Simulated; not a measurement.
## Run, ThTe

Input file of the program:

```yaml
crystal:
  lattice:
    - [3.852024, 0.0, 0.0]
    - [0.0, 3.852024, 0.0]
    - [0.0, 0.0, 3.852024]
  atoms:
    - { symbol: Th, position: [0.0, 0.0, 0.0] }
    - { symbol: Te, position: [0.5, 0.5, 0.5] }
  symmetry: { tolerance: 0.0003 }
kpoints:
  mp_grid: { grid: [9, 9, 9], shift: [0, 0, 0] }
  band_path:
    path:
      - [0.0, 0.0, 0.0]
      - [0.0, 0.5, 0.0]
      - [0.5, 0.5, 0.0]
      - [0.0, 0.0, 0.0]
      - [0.5, 0.5, 0.5]
      - [0.0, 0.5, 0.0]
      - [0.5, 0.5, 0.5]
      - [0.5, 0.5, 0.0]
    npoints: 8
magnetization:
  spin_polarized: false
scf:
  occupations: { method: fermi_dirac }
  lower_state_search: "off"
  max_iter: 200
hamiltonian:
  pseudopotentials: { kind: paw }
  xc: pbe
basis:
  ecutwfc: 420
  fft_grid_basis: typed
output:
  forces: true
  stress: true
  eigenvalues: true
  bader: true
  populations: true
  elf: true
  write_potential: true
  volumetric_format: npy
  dos:
    e_range: [-12, 8]
    de: 0.05
    projected: { site_lists: { Te: [Te], Th: [Th] } }
checkpoint:
  read: saved_state
```

The saved state is an earlier solution for the same cell, perhaps on another mesh. 

Output (shortened):

```
SCF iter   1: F=—  Δρ=9.11e-4  dr2=1.10e-3
SCF iter   2: F=—  Δρ=5.24e-4  dr2=3.47e-4
SCF iter   3: F=—  Δρ=1.17e-4  dr2=8.49e-6
SCF iter   4: F=—  Δρ=2.65e-5  dr2=3.86e-7
SCF iter   5: F=-20215.8265 eV  Δρ=6.62e-6  dr2=2.48e-8
Free energy (F): -20215.8265 eV
Harris-Foulkes:  -20215.8265 eV  (|F-HF|=1.40e-9)
Internal energy: -20215.7865 eV  (E = F + TS)
E sigma→0 (E₀):  -20215.8065 eV
Entropy (-TS):   -0.0401 eV (-20.038 meV/atom)
Fermi energy:    15.3555 eV
--- Stress (GPa, compression-positive) ---
        0.1215       0.0000       0.0000
        0.0000       0.1215       0.0000
        0.0000       0.0000       0.1215
  P = ⅓ Tr σ = 0.1215 GPa (1.215 kbar)
```

Total energies depend on the potentials used, so only differences within one code and one set of settings carry meaning.

Origin: a database entry at a rescaled volume.

Run time: the run behind this (2 atoms in its input) took 16 s (wall time) on one thread (processor not recorded). The program was a development build.
